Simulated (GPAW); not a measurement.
# TiSe2 (P-3m1) in GPAW: notebook, part 2 of 2

GPAW 26.7.0. Earlier steps stand in the parts before.

### 3 Band structure, optB88-vdW, spin-orbit coupling, no magnetisation

The COD entry that gives the cell may itself be a prediction, so a difference from it is no test against experiment.

Input file run.py:

```python
import numpy as np
from ase.dft.bandgap import bandgap
from ase.io import write
from ase.spacegroup import crystal
from gpaw import GPAW, PW
from gpaw.spinorbit import soc_eigenstates

# Se 2d
# Ti 1a
atoms = crystal(['Se', 'Ti'],
                basis=[[0.6666666667, 0.3333333333, 0.7448],
                       [0.0, 0.0, 0.0]],
                spacegroup=164, setting=1,  # P-3m1
                cellpar=[3.536, 3.536, 6.004, 90.0, 90.0, 120.0],
                primitive_cell=True)

calc = GPAW(mode=PW(600),
            xc={'name': 'optB88-vdW', 'backend': 'libvdwxc'},
            kpts={'size': (6, 6, 3), 'gamma': True},
            occupations={'name': 'fermi-dirac', 'width': 0.05},
            nbands=24,
            convergence={'density': 1e-05, 'energy': 1e-05},
            maxiter=150,
            legacy_gpaw=True,
            txt='gpaw.txt')
atoms.calc = calc
energy = atoms.get_potential_energy()
forces = atoms.get_forces()
calc.write('gs.gpw')
write('result.traj', atoms)
print(f'Energy: {energy:.6f} eV')
print('Forces (eV/A):')
print(forces.round(4))
print('Fermi level:', round(calc.get_fermi_level(), 4), 'eV')
print(f'Gap: {bandgap(calc)[0]:.4f} eV, direct: {bandgap(calc, direct=True)[0]:.4f} eV')

path = atoms.cell.bandpath('GMKGALHA,LM,KH', npoints=60, eps=1e-4)
bs_calc = calc.fixed_density(kpts=path, symmetry='off', nbands=38,
                             convergence={'bands': 'CBM+6.0', 'eigenstates': 1e-6}, txt='bands.txt')
bs = bs_calc.band_structure()
bs.write('bs.json')
print(f'Gap on the path: {bandgap(bs_calc)[0]:.4f} eV')

soc = soc_eigenstates(bs_calc, theta=90, phi=45)
np.savetxt('soc_bands.dat', soc.eigenvalues(), fmt='%.4f')
mesh = soc_eigenstates('gs.gpw', theta=90, phi=45)
np.savetxt('soc_mesh.dat', mesh.eigenvalues(), fmt='%.4f')
print('Fermi level with spin-orbit coupling:', round(mesh.fermi_level, 4), 'eV')
```

Potentials or basis: GPAW PAW data sets (gpaw-data 1.2.1), pw.

Command:

```
$ OMP_NUM_THREADS=1 python run.py
```

gpaw.txt:

```text
___ ___ ___ _ _ _
 |   |   |_  | | | |
 | | | | | . | | | |
 |__ |  _|___|_____|  26.7.0
 |___|_|

Input parameters:
  convergence: {density: 1e-05,
                energy: 1e-05}
  kpts: {gamma: True,
         size: (6, 6, 3)}
  maxiter: 150
  mode: {ecut: 600.0,
         name: pw}
  nbands: 24
  occupations: {name: fermi-dirac,
                width: 0.05}
  xc: {backend: libvdwxc,
       name: optB88-vdW}

System changes: positions, numbers, cell, pbc, initial_charges, initial_magmoms

Initialize ...

species:
  Se:
    name:    Selenium
    Z:       34.0
    valence: 6
    core:    28
    charge:  0.0  # [|e|]
    compensation charges:
      type: gauss
      rc: 0.27  # [Å]
      lmax: 2
    cutoffs:
      filter: 1.77  # [Å]
      core: 2.67  # [Å]
    projectors
    | kind |    occ | energy [eV] | rcut [Å] |
    |------|--------|-------------|----------|
    |   4s |  2.000 |     -17.277 |    0.847 |
    |   4p |  4.000 |      -6.512 |    1.005 |
    |    s |        |       9.935 |    0.847 |
    |    p |        |      20.699 |    1.005 |
    |    d |        |       0.000 |    0.847 |

    Using partial waves for Se as LCAO basis

  Ti:
    name:    Titanium
    Z:       22.0
    valence: 12
    core:    10
    charge:  0.0  # [|e|]
    compensation charges:
      type: gauss
      rc: 0.38  # [Å]
      lmax: 2
    cutoffs:
      filter: 2.23  # [Å]
      core: 1.02  # [Å]
    projectors
    | kind |    occ | energy [eV] | rcut [Å] |
    |------|--------|-------------|----------|
    |   3s |  2.000 |     -62.623 |    1.270 |
    |   4s |  2.000 |      -4.466 |    1.270 |
[... 80 lines left out ...]
  Mode: serial
  Semilocal: GGA_X_OPTB88_VDW+LDA_C_PW with 2 nearest neighbor stencil
  Corresponding non-local functional: vdW-DF
  Local blocksize: 40 x 40 x 70
  PAW datasets: PBE

Number of atoms: 3
Number of atomic orbitals: 21
Number of bands in calculation: 24
Number of valence electrons: 24
Bands to converge: occupied

... initialized

Initializing position-dependent things.

Density initialized from atomic densities
Creating initial wave functions:
  21 bands from LCAO basis set
  3 bands from random numbers

            Se

         Se

       Ti

Atomic positions and initial magnetic moments

Positions:
   0 Se     1.768000    1.020755    4.471779    ( 0.0000,  0.0000,  0.0000)
   1 Se    -0.000000    2.041511    1.532221    ( 0.0000,  0.0000,  0.0000)
   2 Ti     0.000000    0.000000    0.000000    ( 0.0000,  0.0000,  0.0000)

Unit cell:
           periodic     x           y           z      points  spacing
  1. axis:    yes    3.536000    0.000000    0.000000    20     0.1531
  2. axis:    yes   -1.768000    3.062266    0.000000    20     0.1531
  3. axis:    yes    0.000000    0.000000    6.004000    35     0.1715

  Lengths:   3.536000   3.536000   6.004000
  Angles:   90.000000  90.000000 120.000000

Effective grid spacing dv^(1/3) = 0.1668

iter:   1   -77.334179
iter:   2   -77.232996   -1.97  -1.20
iter:   3   -77.115841   -2.17  -1.25
iter:   4   -77.059491   -2.31  -1.43
iter:   5   -77.075111   -2.52  -1.88
iter:   6   -77.054645   -3.19  -1.93
iter:   7   -77.054447   -4.62  -2.73
iter:   8   -77.054458c  -5.46  -3.49
iter:   9   -77.054449c  -6.41  -3.87
iter:  10   -77.054451c  -7.47c -4.32
iter:  11   -77.054451c  -8.27c -4.80
iter:  12   -77.054452c  -9.02c -5.51c

Converged after 12 iterations.

Dipole moment: (-0.000000, -0.000000, -0.000000) |e|*Ang

Energy contributions relative to reference atoms: (reference = -155431.078543)

Kinetic:        +37.573913
Potential:      -37.109621
External:        +0.000000
XC:             -77.247329
Entropy (-ST):   -0.010683
Local:           -0.266072
SIC:             +0.000000
--------------------------
Free energy:    -77.059793
Extrapolated:   -77.054452

Non-local optB88 correlation energy: 2.351665
Semilocal GGA_X_OPTB88_VDW+LDA_C_PW energy: -226.633456
(Not including atomic contributions)
Showing only first 2 kpts
 Kpt  Band  Eigenvalues  Occupancy
  0    10      6.64814    0.00044
  0    11      6.64816    0.00044
  0    12      6.65889    0.00035
  0    13      6.65889    0.00035

  1    10      6.49096    0.01009
  1    11      6.49096    0.01009
  1    12      6.63961    0.00052
  1    13      6.63963    0.00052

Fermi level: 6.22675

No gap
No difference between direct/indirect transitions

Forces in eV/Ang:
  0 Se    0.00000    0.00000   -0.25130
  1 Se   -0.00000   -0.00000    0.25130
  2 Ti   -0.00000    0.00000    0.00000

Writing to gs.gpw (mode='')
```

stdout:

```text
Energy: -77.054452 eV
Forces (eV/A):
[[ 0.      0.     -0.2513]
 [-0.     -0.      0.2513]
 [-0.      0.      0.    ]]
Fermi level: 6.2268 eV
Gap: 0.0000 eV, direct: 0.0000 eV
Gap on the path: 0.0000 eV
Fermi level with spin-orbit coupling: 6.2196 eV
```

Results:

```yaml
Free_energy: -77.0598 eV
Largest_force: 0.251 eV/Å
Band_gap_along_the_path: none (metal or under the smearing width)
```

Forces on the atoms (eV/Å):
```
Se   0.000  0.000 -0.251
Se   0.000  0.000  0.251
Ti   0.000  0.000  0.000
```

Levels at the corners of the path, in eV from the Fermi level:
```csv
point,band 20,band 21,band 22,band 23,band 24,band 25,band 26,band 27,band 28,band 29
Γ,-0.04,0.43,0.43,0.43,0.43,0.46,0.46,0.62,0.62,0.64
M,-2.69,-2.29,-2.29,-1.38,-1.38,0.10,0.10,1.29,1.29,1.69
K,-2.59,-2.54,-2.54,-2.32,-2.32,1.08,1.08,1.55,1.55,1.60
Γ,-0.04,0.43,0.43,0.43,0.43,0.46,0.46,0.62,0.62,0.64
A,-2.21,0.06,0.06,0.39,0.39,0.41,0.41,0.42,0.42,1.22
L,-2.48,-1.26,-1.26,-0.92,-0.92,-0.15,-0.15,1.29,1.29,1.66
H,-3.10,-2.10,-2.10,-2.06,-2.06,1.08,1.08,1.20,1.20,1.25
A,-2.21,0.06,0.06,0.39,0.39,0.41,0.41,0.42,0.42,1.22
L,-2.48,-1.26,-1.26,-0.92,-0.92,-0.15,-0.15,1.29,1.29,1.66
M,-2.69,-2.29,-2.29,-1.38,-1.38,0.10,0.10,1.29,1.29,1.69
K,-2.59,-2.54,-2.54,-2.32,-2.32,1.08,1.08,1.55,1.55,1.60
H,-3.10,-2.10,-2.10,-2.06,-2.06,1.08,1.08,1.20,1.20,1.25
```

Caveat: spin-orbit coupling was added after a scalar SCF, so levels and gaps hold it while energy, forces, pressure and moments don't; this program's spin-orbit splittings come out too wide for heavy elements; the PAW data sets were made with another functional, which shifts forces and pressure a little.

### 4 Band structure, LDA

Input file run.py:

```python
from ase.dft.bandgap import bandgap
from ase.io import read, write
from ase.units import GPa
from gpaw import GPAW, PW, setup_paths

setup_paths.insert(0, '.')

atoms = read('TiSe2.cif')

calc = GPAW(mode=PW(600),
            xc='LDA',
            kpts={'size': (6, 6, 3), 'gamma': True},
            occupations={'name': 'fermi-dirac', 'width': 0.05},
            nbands=24,
            convergence={'density': 1e-05, 'energy': 1e-05},
            maxiter=150,
            txt='gpaw.txt')
atoms.calc = calc
energy = atoms.get_potential_energy()
forces = atoms.get_forces()
stress = atoms.get_stress()
calc.write('gs.gpw')
write('result.traj', atoms)
print(f'Energy: {energy:.6f} eV')
print('Forces (eV/A):')
print(forces.round(4))
print('Stress (GPa):', (stress / GPa).round(3))
print('Fermi level:', round(calc.get_fermi_level(), 4), 'eV')
print(f'Gap: {bandgap(calc)[0]:.4f} eV, direct: {bandgap(calc, direct=True)[0]:.4f} eV')

path = atoms.cell.bandpath('GMKGALHA,LM,KH', npoints=80, eps=1e-4)
bs_calc = calc.fixed_density(kpts=path, symmetry='off', nbands=38,
                             convergence={'bands': 'CBM+6.0', 'eigenstates': 1e-6}, txt='bands.txt')
bs = bs_calc.band_structure()
bs.write('bs.json')
print(f'Gap on the path: {bandgap(bs_calc)[0]:.4f} eV')
```

Input file TiSe2.cif:

```cif
data_TiSe2
_cell_length_a 3.53600000
_cell_length_b 3.53600000
_cell_length_c 6.00400000
_cell_angle_alpha 90.00000000
_cell_angle_beta 90.00000000
_cell_angle_gamma 120.00000000
_space_group_name_H-M_alt 'P1'
_space_group_name_Hall 'P 1'
_space_group_IT_number 1
loop_
_space_group_symop_operation_xyz
'x,y,z'
loop_
_atom_site_label
_atom_site_type_symbol
_atom_site_symmetry_multiplicity
_atom_site_Wyckoff_symbol
_atom_site_fract_x
_atom_site_fract_y
_atom_site_fract_z
_atom_site_occupancy
Se1 Se 1 a 0.6666666667 0.3333333333 0.7448000000 1
Se2 Se 1 a 0.3333333333 0.6666666667 0.2552000000 1
Ti1 Ti 1 a 0.0000000000 0.0000000000 0.0000000000 1
```

Potentials or basis: PAW data sets generated in the run's folder for this functional, pw.

Command:

```
$ gpaw-setup -f LDA Se Ti
$ OMP_NUM_THREADS=1 python run.py
```

gpaw.txt:

```text
__  _  _
 | _ |_)|_||  |
 |__||  | ||/\| - 26.7.0

Input parameters:
  mode=PW(ecut=600.0),
  convergence={'density': 1e-05, 'energy': 1e-05},
  kpts=MonkhorstPack(size=(6, 6, 3), gamma=True),
  maxiter=150,
  nbands=24,
  occupations=Occupations(name='fermi-dirac', width=0.05),
  xc=XC(name='LDA')

Diagonalizing LCAO Hamiltonian
Converting LCAO to pw mode

            Se

         Se

       Ti

Atoms  # Å, Bohr magnetons
|   | symbol |         x |        y |        z |    initial magnetic moments |
|---|--------|-----------|----------|----------|-----------------------------|
| 0 |     Se |  1.768000 | 1.020755 | 4.471779 | ( 0.0000,  0.0000,  0.0000) |
| 1 |     Se | -0.000000 | 2.041511 | 1.532221 | ( 0.0000,  0.0000,  0.0000) |
| 2 |     Ti |  0.000000 | 0.000000 | 0.000000 | ( 0.0000,  0.0000,  0.0000) |

Unit cell  # Å
| periodic |         x |        y |        z |  lengths |     angles |
|----------|-----------|----------|----------|----------|------------|
|      yes |  3.536000 | 0.000000 | 0.000000 | 3.536000 |  90.000000 |
|      yes | -1.768000 | 3.062266 | 0.000000 | 3.536000 |  90.000000 |
|      yes |  0.000000 | 0.000000 | 6.004000 | 6.004000 | 120.000000 |

Number of symmetries: 12
Symmetry operations  # r_c * U_cc + t_c -> r_c
|    | kind |            matrix            |
|----|------|------------------------------|
|  0 |  σ   |  1, 1, 0,  0,-1, 0,  0, 0, 1 |
|  1 |  S6  |  1, 1, 0, -1, 0, 0,  0, 0,-1 |
|  2 |  E   |  1, 0, 0,  0, 1, 0,  0, 0, 1 |
|  3 |  C2  |  1, 0, 0, -1,-1, 0,  0, 0,-1 |
|  4 |  C2  |  0, 1, 0,  1, 0, 0,  0, 0,-1 |
[... 134 lines left out ...]
- Maximum integral of absolute [dens]ity change: 1e-05 electrons / valence electron
- Maximum [total energy] change in last 3 cyles: 1e-05 eV / valence electron
- Maximum integral of absolute [eigenst]ate change: 4e-08 eV^2 / valence electron
maximum number of iterations: 150

SCF iterations
|iter     | |      energy | eigst |  dens |
|---------|-|-------------|-------|-------|
|iter:   1| |  -19.576150 | -0.10 |       |
|iter:   2| |  -19.449928 | -2.41 | -1.15 |
|iter:   3| |  -19.212270 | -2.14 | -1.22 |
|iter:   4| |  -19.173805 | -2.62 | -1.49 |
|iter:   5| |  -19.175949 | -3.49 | -1.85 |
|iter:   6| |  -19.171732 | -4.16 | -2.16 |
|iter:   7| |  -19.171718 | -5.64 | -3.11 |
|iter:   8| |  -19.171712c| -6.33 | -3.60 |
|iter:   9| |  -19.171716c| -7.59c| -4.29 |
|iter:  10| |  -19.171716c| -8.04c| -5.05c|

Converged in 10 steps
Energy contributions relative to reference atoms: (reference = -155208.296322)

Energy contributions:
  Kinetic:          20.686524
  Coulomb:         -22.209738
  Zero:              0.035537
  External:          0.000000
  Xc:              -17.678134
  Entropy:          -0.011809
  Spinorbit:         0.000000
  ----------------------------
  Free energy:     -19.177620
  Extrapolated:    -19.171716

dipole moment: (-5.662478, -9.807699, -19.229364)  # |e|*Ang

Fermi level: 6.012
Eigenvalues  # (at kpt = [0.000, 0.000, 0.000])
| band index |      eig [eV] | occ [0-2] |
|------------|---------------|-----------|
|          0 |       -50.934 |     2.000 |
|          1 |       -27.490 |     2.000 |
|          2 |       -27.472 |     2.000 |
|          3 |       -27.472 |     2.000 |
|          4 |        -7.943 |     2.000 |
|          5 |        -6.519 |     2.000 |
[... 9 lines left out ...]
|         15 |         9.374 |     0.000 |
|         16 |         9.374 |     0.000 |
|        ... |               |           |
|         23 |        18.412 |     0.000 |

No gap
No difference between direct/indirect transitions

Forces  # eV/Ang
|        x |        y |        z |
|----------|----------|----------|
|  0.00000 | -0.00000 |  0.23209 |  # Se   0
| -0.00000 |  0.00000 | -0.23209 |  # Se   1
| -0.00000 | -0.00000 |  0.00000 |  # Ti   2

Stress tensor  # eV/Ang^3
|         x |         y |         z |
|-----------|-----------|-----------|
|  0.033051 | -0.000000 |  0.000000 |
| -0.000000 |  0.033051 | -0.000000 |
|  0.000000 | -0.000000 |  0.023447 |

# Writing to gs.gpw (mode='')
```

stdout:

```text
Energy: -19.171716 eV
Forces (eV/A):
[[ 0.     -0.      0.2321]
 [-0.      0.     -0.2321]
 [-0.     -0.      0.    ]]
Stress (GPa): [ 5.295  5.295  3.757 -0.     0.    -0.   ]
Fermi level: 6.0124 eV
Gap: 0.0000 eV, direct: 0.0000 eV
Gap on the path: 0.0000 eV
```

Results:

```
Free energy             : -19.1776 eV
Pressure                : -4.8 GPa
Largest force           : 0.232 eV/Å
Band gap along the path : none (metal or under the smearing width)
```

Forces on the atoms (eV/Å):
```
Se   0.000  0.000  0.232
Se   0.000  0.000 -0.232
Ti   0.000  0.000  0.000
```

Stress tensor (GPa, compression positive):
```
-5.30  0.00  0.00
 0.00 -5.30  0.00
 0.00  0.00 -3.76
```

Levels at the corners of the path, in eV from the Fermi level:
| point | band 8 | band 9 | band 10 | band 11 | band 12 | band 13 | band 14 | band 15 | band 16 | band 17 |
| --- | --- | --- | --- | --- | --- | --- | --- | --- | --- | --- |
| Γ | -2.27 | -2.27 | 0.23 | 0.46 | 0.46 | 0.51 | 0.51 | 0.62 | 3.36 | 3.36 |
| M | -3.73 | -2.73 | -2.67 | -2.24 | -1.35 | 0.09 | 1.35 | 1.72 | 3.23 | 3.70 |
| K | -3.93 | -3.93 | -2.53 | -2.53 | -2.34 | 1.08 | 1.63 | 1.63 | 2.62 | 2.62 |
| Γ | -2.27 | -2.27 | 0.23 | 0.46 | 0.46 | 0.51 | 0.51 | 0.62 | 3.36 | 3.36 |
| A | -2.59 | -2.22 | -2.22 | 0.29 | 0.29 | 0.44 | 0.44 | 1.21 | 3.69 | 3.69 |
| L | -4.53 | -2.67 | -2.46 | -1.15 | -0.95 | -0.17 | 1.35 | 1.69 | 3.14 | 3.91 |
| H | -4.25 | -3.78 | -3.11 | -2.03 | -2.03 | 1.09 | 1.25 | 1.25 | 3.46 | 3.46 |
| A | -2.59 | -2.22 | -2.22 | 0.29 | 0.29 | 0.44 | 0.44 | 1.21 | 3.69 | 3.69 |
| L | -4.53 | -2.67 | -2.46 | -1.15 | -0.95 | -0.17 | 1.35 | 1.69 | 3.14 | 3.91 |
| M | -3.73 | -2.73 | -2.67 | -2.24 | -1.35 | 0.09 | 1.35 | 1.72 | 3.23 | 3.70 |
| K | -3.93 | -3.93 | -2.53 | -2.53 | -2.34 | 1.08 | 1.63 | 1.63 | 2.62 | 2.62 |
| H | -4.25 | -3.78 | -3.11 | -2.03 | -2.03 | 1.09 | 1.25 | 1.25 | 3.46 | 3.46 |

### 5 The runs side by side

| level | potentials or basis | spin | band points | spin axis theta (degrees) | spin axis phi (degrees) | older calculator (legacy_gpaw) | pressure (GPa) | largest force (eV/Å) |
| --- | --- | --- | --- | --- | --- | --- | --- | --- |
| TASK | GPAW PAW data sets (gpaw-data 1.2.1), pw | SOC, no magnetisation | 60 | 90 | 45 | - | 8.5 | 0.17 |
| optB88-vdW | GPAW PAW data sets (gpaw-data 1.2.1), pw | SOC, no magnetisation | 60 | 90 | 45 | yes | - | 0.25 |
| LDA | PAW data sets generated in the run's folder for this functional, pw | off | 80 | - | - | - | -4.8 | 0.23 |

Alike in all rows: task band structure; cell as given; k mesh 6 × 6 × 3; cutoff (eV) 600; smearing fermi-dirac 0.05 eV.

Caveats: spin-orbit coupling was added after a scalar SCF, so levels and gaps hold it while energy, forces, pressure and moments don't (some runs); this program's spin-orbit splittings come out too wide for heavy elements (some runs); the PAW data sets were made with another functional, which shifts forces and pressure a little (some runs).

Total energies depend on the potentials used, so only differences within one code and one set of settings carry meaning.
